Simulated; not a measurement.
## In: the effect of functional

In:

```
In
1.0
    -1.61456    1.61456    2.45710
     1.61456   -1.61456    2.45710
     1.61456    1.61456   -2.45710
In
1
Cartesian
  0.0000 0.0000 0.0000
```

The cell isn't the ideal one: volume scaled by 0.98.

Alike in all runs:

- Program: an electronic-structure code
- Task: single point
- Potentials or basis: all-electron LAPW, scalar-relativistic
- Cutoff: 182 eV (chosen from the basis error)
- Basis error allowed: 0.001 eV/atom
- k mesh: 11 × 11 × 11
- Occupations: fermi-dirac, width 0.05 eV
- Spin: no spin polarisation

```tsv
functional	pressure (GPa)
LDA	-1.8
PBEsol	-0.1
r2SCAN	?
```

Question: What does the run with functional r2SCAN give?

Answer: Pressure 1.2 GPa.

Runs at the PBE level aren't shown here.

Run times: 3 timed runs behind this took 5.9 to 7.4 s of wall time each, on one thread of Intel Xeon Platinum 8488C (Sapphire Rapids). The hosts were shared, so the times are rough. The program was a development build.
